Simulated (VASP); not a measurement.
# HCl (I4/mmm) in VASP: notebook

One crystal, HCl, is run at these levels: PBE+D3(BJ); tasks: single point.

Program: VASP 6.6.1. These are calculated values, not measurements. Logs are shortened: lines on timing, memory, paths and dates and some standing lists are left out, and cuts for length are marked.

### 1 The cell of the first run

The structure is tetragonal, space group I4/mmm (No. 139). Conventional cell: a = 3.871 Å, b = 3.871 Å, c = 5.667 Å, α = 90.00°, β = 90.00°, γ = 90.00°. H (site symmetry 4/mmm) has 6 Cl at 2.74 to 2.83 Å as nearest neighbours. Around Cl (site symmetry 4/mmm) lie 6 H at 2.74 to 2.83 Å.

### 2 Single point, PBE+D3(BJ) (strain +0.0350 x Voigt [1, 0, 0, 0, 0, 0], atoms carried along)

File INCAR:

```
SYSTEM = HCl
ALGO     = Fast           ! electronic algorithm
EDIFF    = 1E-7           ! SCF threshold, eV
ENCUT    = 520            ! plane-wave cutoff, eV
GGA      = PE             ! functional
ISIF     = 2              ! what is computed and relaxed
ISMEAR   = 0              ! smearing method
IVDW     = 12             ! dispersion correction
LASPH    = .TRUE.         ! aspherical terms in the spheres
LCHARG   = .FALSE.        ! write CHGCAR
LREAL    = .FALSE.        ! projectors in reciprocal space
LWAVE    = .FALSE.        ! write WAVECAR
NBANDS   = 11             ! bands
NELM     = 100            ! most SCF steps
PREC     = Accurate       ! precision mode
SIGMA    = 0.15           ! smearing width, eV
```

File KPOINTS:

```
k-points
0
G
  16 16 16
  0 0 0
```

File POSCAR:

```
HCl
1.0
    0.0000000000      2.7375000000      2.7375000000
    2.8333125000      0.0000000000      2.7375000000
    2.8333125000      2.7375000000      0.0000000000
H Cl
1 1
Direct
    0.0000000000      0.0000000000      0.0000000000
    0.5000000000      0.5000000000      0.5000000000
```

Potentials or basis: VASP PAW PBE potentials, release 64 (H, Cl).

On the command line:

```
$ cat potpaw_PBE.64/H/POTCAR potpaw_PBE.64/Cl/POTCAR > POTCAR
$ mpirun -np 1 vasp_std > vasp.out
```

OUTCAR:

```text
SYSTEM = HCl
   EDIFF = 1E-7
   ENCUT = 520
   GGA = PE
   ISIF = 2
   ISMEAR = 0
   IVDW = 12
   LASPH = .TRUE.
   LREAL = .FALSE.
   NELM = 100
   PREC = Accurate
 IVDW          = 12

 ion  position               nearest neighbor table
   1  0.000  0.000  0.000-
   2  0.500  0.500  0.500-

  LATTYP: Found a body centered tetragonal cell.
 ALAT       =     3.8714096270
 C/A-ratio  =     1.4637110371

  Lattice vectors:

 A1 = (   2.8333125000,   0.0000000000,   2.7375000000)
 A2 = (   2.8333125000,   0.0000000000,  -2.7375000000)
 A3 = (  -2.8333125000,   2.7375000000,   0.0000000000)

Analysis of symmetry for initial positions (statically):
=====================================================================
 Subroutine PRICEL returns:
 Original cell was already a primitive cell.

 Routine SETGRP: Setting up the symmetry group for a
 body centered tetragonal supercell.

 Subroutine GETGRP returns: Found 16 space group operations
 (whereof 16 operations were pure point group operations)
 out of a pool of 16 trial point group operations.

The static configuration has the point symmetry D_4h.

Analysis of symmetry for dynamics (positions and initial velocities):
=====================================================================
 Subroutine PRICEL returns:
 Original cell was already a primitive cell.

 Routine SETGRP: Setting up the symmetry group for a
 body centered tetragonal supercell.

 Subroutine GETGRP returns: Found 16 space group operations
 (whereof 16 operations were pure point group operations)
 out of a pool of 16 trial point group operations.

The dynamic configuration has the point symmetry D_4h.

 Subroutine INISYM returns: Found 16 space group operations
 (whereof 16 operations are pure point group operations),
 and found     1 'primitive' translations

----------------------------------------------------------------------------------------

                                     Primitive cell

  volume of cell :      42.4652

  direct lattice vectors                    reciprocal lattice vectors
     0.000000000  2.737500000  2.737500000    -0.176471886  0.182648402  0.182648402
     2.833312500  0.000000000  2.737500000     0.176471886 -0.182648402  0.182648402
     2.833312500  2.737500000  0.000000000     0.176471886  0.182648402 -0.182648402

  length of vectors
     3.871409627  3.939741866  3.939741866     0.312830951  0.312830951  0.312830951

  position of ions in fractional coordinates (direct lattice)
     0.000000000  0.000000000  0.000000000
     0.500000000  0.500000000  0.500000000

  ion indices of the primitive-cell ions
   primitive index   ion index
                 1           1
                 2           2

----------------------------------------------------------------------------------------

 KPOINTS: k-points

Automatic generation of k-mesh.
 Grid dimensions read from file:
 generate k-points for:   16   16   16

 Generating k-lattice:

  Cartesian coordinates                     Fractional coordinates (reciprocal lattice)
    -0.011029493  0.011415525  0.011415525     0.062500000 -0.000000000 -0.000000000
     0.011029493 -0.011415525  0.011415525     0.000000000  0.062500000  0.000000000
     0.011029493  0.011415525 -0.011415525     0.000000000  0.000000000  0.062500000

  Length of vectors
     0.019551934  0.019551934  0.019551934

  Shift w.r.t. Gamma in fractional coordinates (k-lattice)
     0.000000000  0.000000000  0.000000000

 Subroutine IBZKPT returns following result:
 ===========================================

 Found    349 irreducible k-points:

 Following reciprocal coordinates:
            Coordinates               Weight
  0.000000  0.000000  0.000000      1.000000
  0.062500  0.000000  0.000000      8.000000
  0.125000  0.000000  0.000000      8.000000
  0.187500 -0.000000 -0.000000      8.000000
  0.250000  0.000000  0.000000      8.000000
  0.312500  0.000000  0.000000      8.000000
[... 16 lines left out ...]
 -0.125000  0.062500 -0.000000     16.000000
 -0.062500  0.062500 -0.000000      8.000000
 [... further k-points ...]
   k-points           NKPTS =    349   k-points in BZ     NKDIM =    349   number of bands    NBANDS=     11
   number of dos      NEDOS =    301   number of ions     NIONS =      2
   total plane-waves  NPLWV =  27000
   dimension x,y,z NGX =    30 NGY =   30 NGZ =   30
   dimension x,y,z NGXF=    60 NGYF=   60 NGZF=   60
   ions per type =               1   1
   NGX,Y,Z   is equivalent  to a cutoff of  12.88, 12.66, 12.66 a.u.
   NGXF,Y,Z  is equivalent  to a cutoff of  25.77, 25.32, 25.32 a.u.
 SYSTEM =  HCl
   PREC   = accura    normal or accurate (medium, high low for compatibility)
   ISTART =      0    job   : 0-new  1-cont  2-samecut
   ICHARG =      2    charge: 1-file 2-atom 10-const
   ISPIN  =      1    spin polarized calculation?
   LNONCOLLINEAR =      F non collinear calculations
   LSORBIT =      F    spin-orbit coupling
   LASPH  =      T    aspherical Exc in radial PAW
   ENCUT  =  520.0 eV  38.22 Ry    6.18 a.u.   7.20  7.33  7.33*2*pi/ulx,y,z
   NELM   =    100;   NELMIN=  2; NELMDL= -5     # of ELM steps
   EDIFF  = 0.1E-06   stopping-criterion for ELM
   LREAL  =      F    real-space projection
   EDIFFG = 0.1E-05   stopping-criterion for IOM
   NSW    =      0    number of steps for IOM
   IBRION =     -1    ionic relax: 0-MD 1-quasi-New 2-CG
   NFREE  =      0    steps in history (QN), initial steepest desc. (CG)
   ISIF   =      2    stress and relaxation
   ISYM   =      2    0-nonsym 1-usesym 2-fastsym
   POTIM  = 0.5000    time-step for ionic-motion
   TEBEG  =    0.0;   TEEND  =   0.0 temperature during run
   PSTRESS=    0.0 pullay stress
   NELECT =       8.0000    total number of electrons
   NUPDOWN=      -1.0000    fix difference up-down
   EMIN   =  10.00;   EMAX   =-10.00  energy-range for DOS
   EFERMI =   0.00;   METHOD = LEGACY
   ISMEAR =     0;   SIGMA  =   0.15  broadening in eV -4-tet -1-fermi 0-gaus
   EFERMI_NEDOS =   21; number of points for ismear=-14 and -15
   IALGO  =     68    algorithm
   IMIX   =      4    mixing-type and parameters
     AMIX     =   0.40;   BMIX     =  1.00
     AMIX_MAG =   1.60;   BMIX_MAG =  1.00
  volume/ion in A,a.u.               =      21.23       143.28
  Fermi-wavevector in a.u.,A,eV,Ry     =   0.938485  1.773479 11.983382  0.880754
  Thomas-Fermi vector in A             =   2.065701
   LORBIT       =      0    0 simple, 1 ext, 2 COOP (PROOUT), +10 PAW based schemes
   GGA     = PE    functional components
   LHFCALC =     F    Hartree Fock is set to
   AEXX    =    0.0000 exact exchange contribution
   IVDW    =    12    specifies the selected vdW correction
   LEPSILON=     F    determine dielectric tensor
   LRPA    =     F    only Hartree local field effects (RPA)
 non-spin polarized calculation
 RMM-DIIS sequential band-by-band and
 Gauss-broadening in eV      SIGMA  =   0.15
  energy-cutoff  :      520.00
  volume of cell :       42.47
 maximum number of plane-waves:      1167
 NGX is ok and might be reduce to    30
   NGX = 15   NGY = 15   NGZ = 15

 number of electron       8.0000001 magnetization

 Free energy of the ion-electron system (eV)
  ---------------------------------------------------
  ext. energy  EPLUGINS =         0.00000000
  ---------------------------------------------------
  free energy    TOTEN  =        -2.79950840 eV

  energy without entropy =       -2.79611178  energy(sigma->0) =       -2.79781009

 E-fermi :  -2.3732     XC(G=0):  -7.4607

 val. band max:       -2.3810369629   @ k =   0.5000   0.4375  -0.0000
 cond. band min:      -2.3344923178   @ k =  -0.0625   0.4375   0.4375
 fundamental gap:      0.0465446451
 Fermi energy:        -2.3731689386

 k-point     1 :       0.0000    0.0000    0.0000
  band No.  band energies     occupation
      1     -15.4711      2.00000
      2      -2.6475      1.99030
      3      -2.5373      1.87833
      4      -2.5373      1.87833
      5      -2.4826      1.69768
      6       8.8099      0.00000
      7      10.0631      0.00000
      8      10.3156      0.00000
      9      10.3156      0.00000
     10      12.3108      0.00000
     11      12.6796      0.00000

 k-point     2 :       0.0625    0.0000    0.0000
  band No.  band energies     occupation
      1     -15.4594      2.00000
      2      -3.0762      2.00000
      3      -2.5424      1.88946
      4      -2.5061      1.78988
      5      -2.1097      0.01299
      6       8.7127      0.00000
      7       9.9910      0.00000
      8      10.2319      0.00000
      9      10.3552      0.00000
     10      11.9865      0.00000
     11      12.3029      0.00000

 k-point     3 :       0.1250    0.0000    0.0000
  band No.  band energies     occupation
      1     -15.4256      2.00000
      2      -3.5578      2.00000
      3      -2.5566      1.91634
      4      -2.5289      1.85795
      5      -1.6746      0.00000
      6       8.3395      0.00000
      7       9.8192      0.00000
      8      10.2017      0.00000
      9      10.4088      0.00000
     10      11.5851      0.00000
     11      11.7991      0.00000

 k-point     4 :       0.1875   -0.0000   -0.0000
  band No.  band energies     occupation
      1     -15.3740      2.00000
      2      -4.0179      2.00000
      3      -2.5776      1.94608
      4      -2.5629      1.92637
      5      -1.2848      0.00000
      6       7.7242      0.00000
      7       9.8527      0.00000
      8      10.0142      0.00000
      9      10.2582      0.00000
     10      11.5962      0.00000
     11      11.6906      0.00000

 k-point     5 :       0.2500    0.0000    0.0000
  band No.  band energies     occupation
      1     -15.3117      2.00000
      2      -4.4345      2.00000
      3      -2.6023      1.96922
      4      -2.6018      1.96891
      5      -0.9515      0.00000
      6       7.0700      0.00000
      7       9.5923      0.00000
      8       9.8910      0.00000
      9      10.1732      0.00000
     10      12.0125      0.00000
     11      12.0345      0.00000
[... 211 lines left out ...]
 k-point    21 :      -0.2500    0.0625    0.0000
  band No.  band energies     occupation
      1     -15.2841      2.00000
      2      -4.5387      2.00000
      3      -2.7026      1.99810
      4      -2.5910      1.95996
      5      -0.8693      0.00000
      6       6.9084      0.00000
      7       9.3007      0.00000
      8       9.5888      0.00000
      9      10.7796      0.00000
     10      11.7599      0.00000
     11      12.7608      0.00000

 k-point    22 :      -0.1875    0.0625   -0.0000
  band No.  band energies     occupation
      1     -15.3468      2.00000
      2      -4.1612      2.00000
      3      -2.6697      1.99483
      4      -2.5549      1.91338
      5      -1.1534      0.00000
      6       7.5073      0.00000
      7       9.3616      0.00000
      8       9.9950      0.00000
      9      10.7332      0.00000
     10      11.2200      0.00000
     11      12.3480      0.00000

 k-point    23 :      -0.1250    0.0625   -0.0000
  band No.  band energies     occupation
      1     -15.4016      2.00000
      2      -3.7494      2.00000
      3      -2.6310      1.98492
      4      -2.5271      1.85319
      5      -1.4862      0.00000
      6       8.1019      0.00000
      7       9.4572      0.00000
      8      10.3652      0.00000
      9      10.6388      0.00000
     10      10.9880      0.00000
     11      12.2965      0.00000

 k-point    24 :      -0.0625    0.0625   -0.0000
  band No.  band energies     occupation
      1     -15.4408      2.00000
      2      -3.3482      2.00000
      3      -2.5865      1.95566
      4      -2.5125      1.81108
      5      -1.8396      0.00000
      6       8.5238      0.00000
      7       9.7322      0.00000
      8      10.3349      0.00000
      9      10.4416      0.00000
     10      11.4128      0.00000
     11      12.4116      0.00000

 [... further k-points ...]

------------------------ aborting loop because EDIFF is reached ----------------------------------------

 Edisp (eV)   -0.19636

 E8    (eV) :    -0.0584

  FORCE on cell =-STRESS in cart. coord.  units (eV):
  Direction    XX          YY          ZZ          XY          YZ          ZX
  --------------------------------------------------------------------------------------
  -------------------------------------------------------------------------------------
  Total      -2.11583    -2.75180    -2.75180     0.00000     0.00000    -0.00000
  in kB     -79.82870  -103.82309  -103.82309     0.00000     0.00000    -0.00000
  external pressure =      -95.82 kB  Pullay stress =        0.00 kB

 VOLUME and BASIS-vectors are now :
 -----------------------------------------------------------------------------
  energy-cutoff  :      520.00
  volume of cell :       42.47
      direct lattice vectors                 reciprocal lattice vectors
     0.000000000  2.737500000  2.737500000    -0.176471886  0.182648402  0.182648402
     2.833312500  0.000000000  2.737500000     0.176471886 -0.182648402  0.182648402
     2.833312500  2.737500000  0.000000000     0.176471886  0.182648402 -0.182648402

 POSITION                                       TOTAL-FORCE (eV/Angst)
 -----------------------------------------------------------------------------------
      0.00000      0.00000      0.00000        -0.000000     -0.000000      0.000000
      2.83331      2.73750      2.73750         0.000000      0.000000     -0.000000
 -----------------------------------------------------------------------------------
    total drift:                                0.000000     -0.000000      0.000000

  FREE ENERGIE OF THE ION-ELECTRON SYSTEM (eV)
  ---------------------------------------------------
  free  energy   TOTEN  =        -2.9958727363 eV

  energy  without entropy=       -2.9924761201  energy(sigma->0) =       -2.99417443
```

Wall time 77 s (1 thread of Intel Xeon 6975P-C (Granite Rapids), shared host); peak memory 0.28 GiB.

Results:

- Free energy: -2.9959 eV
- Pressure: -9.6 GPa
- Band gap on the k mesh: none (metal or under the smearing width)
- Dispersion energy per atom: -0.098 eV

Stress tensor (GPa, compression positive):
```
 -7.98   0.00   0.00
  0.00 -10.38   0.00
  0.00   0.00 -10.38
```

Caveat: pairwise dispersion overbinds metals, which lowers pressure and volume.

(Continued in part 2 of 2.)
